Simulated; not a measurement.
# IrW: the cost of one run

Program: an electronic-structure code. Level of theory: DFT PBE, scalar-relativistic. These are calculated values, not measurements.

### Step 1. Starting point

The cell holds 4 atoms (Ir2W2): a = 4.452 Å, b = 2.760 Å, c = 4.811 Å, α = 90.00°, β = 90.00°, γ = 90.00°.

Structure file:

```cif
data_structure
_symmetry_space_group_name_H-M 'P 1'
_symmetry_Int_Tables_number 1
_cell_length_a 4.4520
_cell_length_b 2.7600
_cell_length_c 4.8110
_cell_angle_alpha 90.000
_cell_angle_beta 90.000
_cell_angle_gamma 90.000
_cell_volume 59.12
loop_
_atom_site_label
_atom_site_type_symbol
_atom_site_fract_x
_atom_site_fract_y
_atom_site_fract_z
_atom_site_occupancy
Ir1 Ir 0.25000 0.50000 0.66700 1
Ir2 Ir 0.75000 0.50000 0.33300 1
W1 W 0.25000 0.00000 0.16700 1
W2 W 0.75000 0.00000 0.83300 1
```

The geometry is a database entry used as it stands. It may stem from high pressure or temperature, or be incomplete, so it serves as a test cell.

### Step 2. PAW on the default files

Input file input.yaml:

```yaml
crystal:
  lattice:
    - [4.452, 0.0, 0.0]
    - [0.0, 2.76, 0.0]
    - [0.0, 0.0, 4.811]
  atoms:
    - { symbol: Ir, position: [0.25, 0.5, 0.667] }
    - { symbol: Ir, position: [0.75, 0.5, 0.333] }
    - { symbol: W, position: [0.25, 0.0, 0.167] }
    - { symbol: W, position: [0.75, 0.0, 0.833] }
kpoints:
  mp_grid: { grid: [4, 7, 4] }
scf:
  occupations: { method: fermi_dirac, width: 0.08 }
hamiltonian:
  xc: pbe
  pseudopotentials: { kind: paw }
output:
  forces: true
  stress: true
md:
  timestep: 3.0
  n_steps: 20
  ensemble: nve
  temperature: 500
  initial_velocities: maxwell_boltzmann
  seed: 153554
```

The run is started by

```console
> dft run input.yaml --threads 2 --pin off --max-ram 6144MiB --backend cpu --events-out ev --progress --plain --runs-dir out
```

**Question.** How long does this run take on 2 threads of Arm Neoverse V1, shared host, and how much memory does it need?

About 86 s, with a peak of 0.44 GiB.
